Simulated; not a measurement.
BaLiF3 (Pm-3m) from a database structure, relaxed with r2SCAN: the symmetry is Pm-3m (No. 221, cubic); conventional cell a = 3.981 Å, 12.62 Å³ an atom. Ba is surrounded by 12 F at 2.82 Å; Li is surrounded by 6 F at 1.99 Å; F is surrounded by 2 Li at 1.99 Å and 4 Ba at 2.82 Å. The primitive cell holds 5 atoms in 63.10 Å³. The values are computed, non-magnetic, and not measurements.

Computed values: PBE gives a gap of 6.74 eV and PBE0 (25 % exact exchange) 9.52 eV; one over PBE's mean ε∞ is 0.380. Without spin-orbit coupling PBE's valence top is a threefold level at Γ and the gap is 6.738 eV; with it the level splits into four states above two, Δ₀ = 0.142 eV apart. HSE06 (4×4×4) gives a least gap of 8.75 eV, direct. r2SCAN's ε∞ is 2.50. PBEsol's static dielectric constant, on its own cell and averaged over directions, is 15.6.

**What is the density?** The cell holds 1 Ba, 1 Li, 3 F: M = 1×137.327 + 1×6.940 + 3×18.998 = 201.26 u in V = 63.10 Å³. ρ = 1.66054 × M/V = 1.66054 × 201.26/63.10 = 5.296 g/cm³, for the static r2SCAN lattice.

**Taking the gap as linear in the share of unscreened exchange, estimate the gap of the hybrid whose share is 1/ε∞.** The slope is (9.52 − 6.74)/0.25 = 11.12 eV per unit share, so E_g ≈ 6.74 + 11.12 × 0.380 = 10.97 eV. The run with that share gives 11.00 eV (4×4×4 mesh), +0.03 eV from the straight line.

**If the centre of gravity stays and the conduction band doesn't move, what gap follows with spin-orbit coupling?** The fourfold level rises by Δ₀/3 = 0.047 eV and the twofold one falls by 2Δ₀/3, so E_g ≈ 6.738 − 0.047 = 6.691 eV. The PBE+SOC run gives 6.692 eV, +0.001 eV from the estimate.

**At what wavelength does absorption set in by HSE06, excitons left aside?** λ = 1239.84 eV nm/E: 142 nm for the least gap. That lies in the ultraviolet, so by this gap the crystal is transparent to visible light.

**What refractive index and reflectivity at normal incidence follow, below the gap and above the phonons?** n = √2.50 = 1.581; R = ((n − 1)/(n + 1))² = (0.581/2.581)² = 5.1 % a face.

**As a gate dielectric 2.5 nm thick, what equivalent oxide thickness and capacitance would it have, with 3.9 for amorphous SiO₂?** EOT = t × 3.9/κ = 2.5 × 3.9/15.6 = 0.62 nm; C/A = ε₀κ/t = 8.854 × 15.6/2.5 = 55.2 fF/µm². This takes the ideal crystal's mean κ, without interface layers.

Only the levels marked +SOC include spin-orbit coupling.

The meshes of the hybrids are coarse, so their gaps aren't converged to the digits shown.

Cost: 12 timed runs behind this needed 1.2 to 52 s of wall time each (median 12 s), on 2 threads of AMD EPYC 7R13 (Zen 3), plus one NVIDIA H100 GPU for 4 of the runs. For example: PBE band structure (5 atoms), 1.9 s on 2 threads; PBEsol relaxation (5 atoms), 3.6 s on 2 threads; PBE relaxation (5 atoms), 3.6 s on 2 threads; PBEsol phonon run, 29 s on 2 threads; HSE06 single point (5 atoms), 52 s on one NVIDIA H100 GPU, with 2 threads; PBE0 single point (5 atoms), 52 s on one NVIDIA H100 GPU, with 2 threads. The times give a sense of scale, and aren't a controlled comparison. The hosts were shared with other jobs. The program was a development build.
